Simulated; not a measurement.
# ZrSiS (001): surface energy and levels, part 2 of 2

Aim: for ZrSiS, compute energy, relaxation and work function or band edges of the (001) face.

DFT PBEsol, scalar-relativistic, plane waves, PAW.

**5. Relaxing the (001) slab**

Input file input.yaml:

```yaml
crystal:
  lattice:
    - [3.5179692723, 0.0, 0.0]
    - [0.0, 3.5179692723, 0.0]
    - [0.0, 0.0, 29.1326359573]
  atoms:
    - { symbol: S, position: [0.0, 0.5, 0.2574432335] }
    - { symbol: Zr, position: [0.5, 0.0, 0.2874334088] }
    - { symbol: Si, position: [0.0, 0.0, 0.3621425127] }
    - { symbol: Si, position: [0.5, 0.5, 0.3621425127] }
    - { symbol: Zr, position: [0.0, 0.5, 0.4368516167] }
    - { symbol: S, position: [0.5, 0.0, 0.466841792] }
    - { symbol: S, position: [0.0, 0.5, 0.533158208] }
    - { symbol: Zr, position: [0.5, 0.0, 0.5631483833] }
    - { symbol: Si, position: [0.0, 0.0, 0.6378574873] }
    - { symbol: Si, position: [0.5, 0.5, 0.6378574873] }
    - { symbol: Zr, position: [0.0, 0.5, 0.7125665912] }
    - { symbol: S, position: [0.5, 0.0, 0.7425567665] }
basis:
  ecutwfc: 420
kpoints:
  mp_grid: { grid: [10, 10, 1] }
hamiltonian:
  xc: pbesol
scf:
  occupations: { method: gaussian, width: 0.1 }
output:
  forces: true
  eigenvalues: true
  write_density: true
  write_potential: true
  elf: true
  volumetric_format: npy
relax:
  adjacent_minimum: "off"
  f_tol: 0.02
  max_steps: 60
efield:
  axis: 3
  dipole_correction: true
```

On the command line:

```bash
$ dft run input.yaml --threads 1 --pin off --max-ram 2560MiB --backend cpu --events-out ev --progress --plain --runs-dir out
```

Standard output:

```text
Warning: RAYON_NUM_THREADS=1 ignored (pool sized by the plan → 1); use --threads N
Engine: dft, x86_64-unknown-linux-gnu
Pseudopotentials: kind: paw
Pseudopotential: S, paw, valence charge 6, recommended cutoff 420 eV (normal), S.paw
Pseudopotential: Zr, paw, valence charge 12, recommended cutoff 420 eV (normal), Zr.paw
Pseudopotential: Si, paw, valence charge 4, recommended cutoff 420 eV (normal), Si.paw
Functional definition: PBEsol
  exchange = pbesol_x
  correlation = pbesol_c
Crystal: 12 atoms, lattice volume = 360.549 Å³
Basis set: ecut = 420 eV, 7037 PW (Γ), exchange–correlation on 48×48×400 points (8 copies of the dense FFT grid, shifted against one another)
Bands: 56, of which v1, the nominal top of the filled ones, is band 44 counted from 1 (43 counted from 0)
Symmetry: 8 space group operations
k-points: 21 of 100
Non-local potential: S, projectors of the file, l = 0: 2, l = 1: 2, l = 2: 2
Non-local potential: Zr, projectors of the file, l = 0: 3, l = 1: 2, l = 2: 2, l = 3: 2
Non-local potential: Si, projectors of the file, l = 0: 2, l = 1: 2, l = 2: 2
PAW form: soft (Blöchl's): semilocal exchange-correlation on the pseudo side does not see the compensation charge
PAW frozen core: S, regenerated for the run's functional, and the local potential with it (the file was generated under x = pbe(κ = 0.804, μ = 0.2195149727645171), c = pbe(β = 0.06672455060314922))
PAW frozen core: Zr, regenerated for the run's functional, and the local potential with it (the file was generated under x = pbe(κ = 0.804, μ = 0.2195149727645171), c = pbe(β = 0.06672455060314922))
PAW frozen core: Si, regenerated for the run's functional, and the local potential with it (the file was generated under x = pbe(κ = 0.804, μ = 0.2195149727645171), c = pbe(β = 0.06672455060314922))
PAW one-centre angular grid: S, 110 points (default); XC on 64 Gauss nodes
PAW one-centre angular grid: Zr, 590 points (default); XC on 64 Gauss nodes
PAW one-centre angular grid: Si, 110 points (default); XC on 64 Gauss nodes
Initial density: superposition of atomic densities (neutral atoms: chi_scale 0, normalization atom), corrected by the library's trained network
Initial wavefunctions: pseudopotential atomic-orbital guess
Functional: x = pbesol(κ = 0.804, μ = 0.12345679012345678), c = pbesol(β = 0.046)
SCF iter   1: F=—  HF=-22555.476155 eV  |F-HF|=—  |Δ(HF+E_count)|=         —  Δρ=4.08e-3  dr2=4.33e-1  ethr=1.77e-3  p=0.000 e·Å  D=3.35e-14 V/Å  ΔV_dip=-0.00 eV  dr2_dipole=1.96e-7  V_vac-E_F(+/−)=4.15/4.15 eV  ⟨swp⟩=7.9  Hψ=5761  notcnv=0
efield: sawtooth ramp at fractional position 0.9500 (placed from the atoms, in the widest stretch of the axis that holds none; the zero of the levels goes with the place), width 0.1000; the density the first Hamiltonian is built on has a dipole p = 0.000 e·Å; the dipole correction subtracts the counter field D = 3.35e-14 V/Å, which shifts the + side's vacuum level by -0.00 eV against the − side's; the planar-averaged density in the ramp window peaks in size at 5.6e-5 e/Å³
preconditioner: auto → LDOS  [insulator: Δε(μ)=0.158 eV  Ē_g=7.515 eV  σ=0.100 eV  W_gap=0.53  n_scr=64 (ndim 8)  ℏωp=14.6 eV  f_vac=0.405  D(μ)=2.50/eV (n_scr^D=10)  ε∞_Penn≈4.8  β→1.0]
SCF iter   2: F=—  HF=-22555.487417 eV  |F-HF|=—  |Δ(HF+E_count)|=   1.13e-2  Δρ=3.34e-3  dr2=2.53e-1  ethr=4.92e-4  p=-0.000 e·Å  D=-9.73e-6 V/Å  ΔV_dip=0.00 eV  dr2_dipole=4.61e-7  V_vac-E_F(+/−)=4.66/4.66 eV  ⟨swp⟩=2.7  Hψ=2105  notcnv=0  defer=84
SCF iter   3: F=—  HF=-22555.459768 eV  |F-HF|=—  |Δ(HF+E_count)|=   2.76e-2  Δρ=7.85e-4  dr2=5.68e-3  ethr=2.87e-4  p=-0.000 e·Å  D=-7.20e-6 V/Å  ΔV_dip=0.00 eV  dr2_dipole=4.19e-8  V_vac-E_F(+/−)=4.46/4.46 eV  ⟨swp⟩=2.1  Hψ=1752  notcnv=0  defer=84
SCF iter   4: F=—  HF=-22555.459058 eV  |F-HF|=—  |Δ(HF+E_count)|=   7.10e-4  Δρ=1.75e-4  dr2=1.31e-4  ethr=6.46e-6  p=-0.000 e·Å  D=-1.15e-6 V/Å  ΔV_dip=0.00 eV  dr2_dipole=1.28e-9  V_vac-E_F(+/−)=4.47/4.47 eV  ⟨swp⟩=2.3  Hψ=1937  notcnv=0  defer=4
SCF iter   5: F=—  HF=-22555.459113 eV  |F-HF|=—  |Δ(HF+E_count)|=   5.53e-5  Δρ=5.64e-5  dr2=1.65e-5  ethr=1.49e-7  p=0.000 e·Å  D=3.93e-7 V/Å  ΔV_dip=-0.00 eV  dr2_dipole=6.47e-12  V_vac-E_F(+/−)=4.47/4.47 eV  ⟨swp⟩=2.5  Hψ=2073  notcnv=0  defer=4
iter 6 did not close the SCF: its close was put off until two iterations running show no level that it waits for move by more than its bar (scf_convergence_deferred on its scf_iter line)
SCF iter   6: F=-22555.459116 eV  HF=-22555.459116 eV  |F-HF|=2.54e-7  |Δ(HF+E_count)|=   2.79e-6  Δρ=1.45e-5  dr2=9.55e-7  ethr=1.14e-8  p=0.000 e·Å  D=2.80e-7 V/Å  ΔV_dip=-0.00 eV  dr2_dipole=6.94e-12  V_vac-E_F(+/−)=4.47/4.47 eV  ⟨swp⟩=22.5  Hψ=12892  notcnv=0
SCF iter   7: F=-22555.459117 eV  HF=-22555.459117 eV  |F-HF|=1.03e-7  |Δ(HF+E_count)|=   6.47e-7  Δρ=4.46e-6  dr2=5.72e-8  ethr=1.09e-9  p=0.000 e·Å  D=6.47e-8 V/Å  ΔV_dip=-0.00 eV  dr2_dipole=2.17e-12  V_vac-E_F(+/−)=4.47/4.47 eV  ⟨swp⟩=9.6  Hψ=9672  notcnv=0
SCF 1 converged in 7 iterations: F = -22555.459117 eV  dr2 = 5.72e-8
relax step   1: F+E_penalty+E_count = -22555.45911680 eV  Δ(F+E_penalty+E_count) = +0.000e0 eV  max|allowed force component| = 6.264e-1 eV/Å  Δτ_max = 0.0000 Å  (7 SCF iters, dr2 threshold 1.00e-5 eV, accepted)
[... 12 lines left out ...]
relax step   2: F+E_penalty+E_count = -22555.43094556 eV  Δ(F+E_penalty+E_count) = +2.817e-2 eV  max|allowed force component| = 9.203e-1 eV/Å  Δτ_max = 0.1178 Å  (5 SCF iters, dr2 threshold 2.45e-5 eV, rejected (line search))
[... 14 lines left out ...]
relax step   3: F+E_penalty+E_count = -22555.49885879 eV  Δ(F+E_penalty+E_count) = -3.974e-2 eV  max|allowed force component| = 3.594e-2 eV/Å  Δτ_max = 0.0558 Å  (9 SCF iters, accepted)
[... 8 lines left out ...]
relax step   4: F+E_penalty+E_count = -22555.49902725 eV  Δ(F+E_penalty+E_count) = -1.685e-4 eV  max|allowed force component| = 4.484e-3 eV/Å  Δτ_max = 0.0031 Å  (5 SCF iters, accepted)
WARN: The input density's exchange-correlation potential varies sharply where the density is thin. Do not read a vacuum level from v_tot or v_xc, or from such a field of the output density. On a cell that repeats whose density bears no net charge and no dipole along the vacuum's axis use v_es (v_loc + v_h of the components); under efield.dipole_correction with no amplitude use v_es + v_field, which holds any external_charges[].barrier, or the levels of the report's work_function block, which leave it out; under a non-zero efield.amplitude the vacuum is tilted and has no level; on a cell that repeats and bears such a dipole with no correction it is tilted too, and efield.dipole_correction with no amplitude gives each side of its ramp a level where efield: is served; in a cell that repeats whose density bears a net charge (total_charge, or a fill off its count) it is curved and has none; of a slab under crystal.periodic whose density bears no net charge use v_es, which has a level on each side, short of where the two are joined; of another it falls or rises all the way out and has none; of a slab beside external_charges read slab_vacuum_level instead, which it has where they leave it neutral. The grid or the basis barely resolves most such structure, and the values can differ between equally converged runs; as a rule a tighter scf.convergence.dr2_threshold does not remove it. Where the density itself ripples (under the LDA too) a higher basis.ecutwfc lessens it. The files hold the spikes' plane waves up to the density's cutoff. Files: v_tot and the like, and their columns of v_z.tsv (output.write_potential); v_xc and the like, and their columns of v_comp_z.tsv (output.write_potential_components); where files of the output density stand in their place, no point of their own thin density is over the threshold below, and this is of outcome.potential() and, of a run that writes arrays (npy), the arrays of these names. Measured: with its Gaussian average of σ = 0.25 Å subtracted twice, the exchange-correlation potential is over 0.1 eV at 31 of the grid points where the equally averaged density (valence and model cores) is under 1e-3 e/Å³, and 0.135 eV at the most among them, at an averaged density of 1.1e-8 e/Å³. See output.write_potential in the manual, Limitations
SCF converged after 5 iterations
Free energy (F): -22555.499027 eV
Harris-Foulkes:  -22555.499027 eV  (|F-HF|=2.15e-8)
Internal energy: -22555.487196 eV  (E = F + TS)
E sigma→0 (E₀):  -22555.493112 eV
Entropy (-TS):   -0.011831 eV (-0.986 meV/atom)
Fermi energy:    5.079766 eV
Dipole field:    D = 0.000001 V/Å  (p = 0.000002 e·Å, saw-weighted, corrected)
Work function:   Φ+ = 4.6650 eV   Φ− = 4.6651 eV
Levels:          The Fermi level and band energies are counted from a zero that moves with the ramp; work functions are not
--- Per-component energies (eV) ---
  E_band       = -922.726033
  E_kinetic    = 1935.114759
  E_local      = -58488.258239  (includes V_loc(G=0)·N_el)
  E_nonlocal   = 539.335312
  E_hartree    = 28379.097026
  E_xc         = -1256.120401
  E_vxc        = -1312.832313  (∫ρ·V_xc dr)
  E_paw        = -15931.618933  (= ΣΔE_a)
  E_vpaw       = -354.294423  (= ΣTr[D̂ρ^β])
  E_aug_tail   = 0.000123  (compensation charges beyond the density's cutoff)
  E_efield     = 0.000000  (sawtooth field / dipole correction)
  E_vefield    = 0.000000  (∫n·V_field dr)
  E_ewald      = 22265.926235
  E_core_change = 1.036922  (= ΣΔE_core)
  E_smearing   = -0.011831  (= −TS)
  E_closure    = 0.000000  (closes the sum)
  Σ components = -22555.499027   (vs F -22555.499027, Δ=0.00e0)
--- Forces (eV/Å), atoms counted from 1 ---
  atom   1  S     -0.00000000     0.00000000     0.00156550
  atom   2  Zr     0.00000000     0.00000000    -0.00164649
  atom   3  Si     0.00000000     0.00000000    -0.00306951
  atom   4  Si     0.00000000     0.00000000    -0.00306951
  atom   5  Zr    -0.00000000     0.00000000     0.00448416
  atom   6  S     -0.00000000     0.00000000     0.00167988
  atom   7  S     -0.00000000     0.00000000    -0.00167937
  atom   8  Zr    -0.00000000     0.00000000    -0.00448321
  atom   9  Si     0.00000000     0.00000000     0.00306809
  atom  10  Si     0.00000000     0.00000000     0.00306809
  atom  11  Zr    -0.00000000     0.00000000     0.00164755
  atom  12  S      0.00000000     0.00000000    -0.00156537
  max |Σ_I F_I| component: 1.97e-7 eV/Å
--- Band table (eV; the first three rows and the last of 21) ---
  k-point 0: bands = ["-44.2560", "-44.2543", "-44.2482", "-44.2482", "-22.4342", "-22.4225", "-22.4146", "-22.3749", "-22.2714", "-22.2714", "-22.2656", "-22.2656", "-22.2093", "-22.2093", "-22.2093", "-22.2093", "-9.9685", "-8.6413", "-8.5805", "-8.4980", "-6.6741", "-6.6457", "-1.2968", "-0.2231", "0.2978", "1.0341", "1.0341", "1.2678", "1.8962", "2.0102", "2.0718", "2.2431", "2.2431", "2.2828", "2.2828", "2.6395", "2.6988", "2.6988", "2.7538", "2.7538", "2.7640", "2.9564", "2.9564", "3.2755", "5.4846", "6.0982", "6.3425", "6.3468", "6.3683", "6.4603", "6.4603", "6.5186", "6.5813", "6.5813", "6.7480", "6.7515"]
[... 3 lines left out ...]
--- Relaxed structure (4 steps of the walk, 3 accepted, 0 SCFs on fresh bases) ---
  F+E_penalty+E_count = -22555.49902725 eV   max|allowed force component| = 4.484e-3 eV/Å
  atoms:
    - { symbol: S, position: [1.2118145012093832e-36, 0.5, 0.2554542735288007] }
    - { symbol: Zr, position: [0.5, 0.0, 0.2881914454527082] }
    - { symbol: Si, position: [9.76579921562856e-36, 0.0, 0.36212435036717316] }
    - { symbol: Si, position: [0.5, 0.5, 0.36212435036717316] }
    - { symbol: Zr, position: [-4.9898244167445226e-37, 0.5, 0.43699914831935843] }
    - { symbol: S, position: [0.5, 0.0, 0.466751876544208] }
    - { symbol: S, position: [-2.1028545756280484e-35, 0.5, 0.5332481192938163] }
    - { symbol: Zr, position: [0.5, 0.0, 0.5630008487672942] }
    - { symbol: Si, position: [-1.2474561041861304e-35, 0.0, 0.6378756529368781] }
    - { symbol: Si, position: [0.5, 0.5, 0.6378756529368781] }
    - { symbol: Zr, position: [4.6334083869770546e-36, 0.5, 0.7118085554127195] }
    - { symbol: S, position: [0.5, 0.0, 0.7445457260729924] }
```

It took 4.9 min on 1 thread of Intel Xeon at 2.70GHz, shared host; peak memory 0.72 GiB.

The steps of the relaxation:

```csv
step,E - E(step 1) (eV/cell),largest force component (eV/Å)
1,0.0000,0.6264
2,0.0282,0.9203
3,-0.0397,0.0359
4,-0.0399,0.0045
```

Step 1 is the start. Step 2 was tried and not accepted.

This gives work function 4.67 eV.

Plane-averaged electrostatic potential energy of an electron across the slab, counted from the Fermi level:

(z (Å), V (eV)): (1.46, 4.67), (2.04, 4.67), (2.62, 4.67), (3.20, 4.67), (3.50, 4.66), (4.08, 4.66), (4.66, 4.66), (5.24, 4.61), (5.83, 4.36), (6.41, 2.88), (6.70, 0.28), (7.28, -7.36), (7.87, -13.37), (8.45, -13.48), (9.03, -5.23), (9.61, -1.94), (9.91, -6.48), (10.49, -18.00), (11.07, -9.70), (11.65, -1.33), (12.24, -7.94), (12.82, -15.10), (13.11, -15.46), (13.69, -8.92), (14.27, -1.52), (14.86, -1.52), (15.44, -8.92), (16.02, -15.46), (16.31, -15.10), (16.90, -7.94), (17.48, -1.33), (18.06, -9.70), (18.64, -18.00), (19.23, -6.48), (19.52, -1.94), (20.10, -5.23), (20.68, -13.48), (21.27, -13.37), (21.85, -7.36), (22.43, 0.28), (22.72, 2.88), (23.31, 4.36), (23.89, 4.61), (24.47, 4.66), (25.05, 4.66), (25.64, 4.66), (25.93, 4.67), (26.51, 4.67), (27.09, 4.67), (27.68, 4.67)

Density in a lattice plane of the grid's cell (edges 3.52 and 29.13 Å, at 0.000 of the third edge), which holds Zr and Si and S.

Ten even steps from '0' (0.00 e/Å³) to '9' (3.95 e/Å³):
```
000000
000000
000000
000000
002020
000000
000000
000100
005950
000100
002220
000000
010001
006960
000000
000000
000000
000000
000000
000000
```
Columns run along the first of these edges and rows up along the second, over one cell in 6 and 20 even steps from the bottom left corner. Atoms in the plane (fractional): Zr at (0.50, 0.29), Si at (0.00, 0.36), S at (0.50, 0.47), Zr at (0.50, 0.56), Si at (1.00, 0.64), S at (0.50, 0.74).

ELF in the same plane.

Values, 12 rows by 6 columns:
```
0.00 0.00 0.00 0.00 0.00 0.00
0.00 0.01 0.06 0.11 0.06 0.01
0.13 0.69 0.78 0.08 0.78 0.69
0.81 0.69 0.23 0.06 0.23 0.69
0.54 0.23 0.66 0.77 0.66 0.23
0.03 0.15 0.77 0.91 0.77 0.15
0.54 0.31 0.17 0.19 0.17 0.31
0.81 0.79 0.36 0.13 0.36 0.79
0.13 0.09 0.11 0.29 0.11 0.09
0.00 0.00 0.00 0.00 0.00 0.00
0.00 0.00 0.00 0.00 0.00 0.00
0.00 0.00 0.00 0.00 0.00 0.00
```
Columns run along the first of these edges and rows up along the second, over one cell in 6 and 12 even steps from the bottom left corner. Atoms in the plane (fractional): Zr at (0.50, 0.29), Si at (0.00, 0.36), S at (0.50, 0.47), Zr at (0.50, 0.56), Si at (1.00, 0.64), S at (0.50, 0.74).

Both are smooth fields of the valence electrons: close to the nuclei they are not physical.

Outside the cores ELF peaks at 0.92 beside S, off the lines to its neighbours, 0.9 Å from S; 0.91 in the shell around S, 0.8 Å from S; 0.85 beside Si, off the lines to its neighbours, 1.0 Å from Si.

**6. Surface energy and levels of (001)**

γ = (E_slab − N E_bulk) / (2A); here N = 12 and A = 12.38 Å².

|  | as cut | relaxed |
| --- | --- | --- |
| surface energy, mean of both faces | 0.48 J/m² | 0.45 J/m² |
| work function | 4.47 eV | 4.67 eV |
| dipole along +c (e·Å/cell) | 0.000 | 0.000 |

Spacings of the planes, from the bottom up:

| plane | atoms | spacing to the next, as cut (Å) | relaxed (Å) | change (%) | rumpling (Å) |
| --- | --- | --- | --- | --- | --- |
| 1 | S | 0.874 | 0.954 | +9.2 | 0.000 |
| 2 | Zr | 2.176 | 2.154 | -1.0 | 0.000 |
| 3 | Si2 | 2.176 | 2.181 | +0.2 | 0.000 |
| 4 | Zr | 0.874 | 0.867 | -0.8 | 0.000 |
| 5 | S | 1.932 | 1.937 | +0.3 | 0.000 |
| 6 | S | 0.874 | 0.867 | -0.8 | 0.000 |
| 7 | Zr | 2.176 | 2.181 | +0.2 | 0.000 |
| 8 | Si2 | 2.176 | 2.154 | -1.0 | 0.000 |
| 9 | Zr | 0.874 | 0.954 | +9.2 | 0.000 |
| 10 | S |  |  |  | 0.000 |

**7. Outcome**

This closing draws on all 2 parts.

| quantity | value |
| --- | --- |
| surface energy, (001), cut with S on top | 0.45 J/m² |
| work function, (001), cut with S on top | 4.67 eV |

**Reading.** The outermost spacing of (001) expands by 9.2 %, and relaxation gains 0.026 J/m² a face.
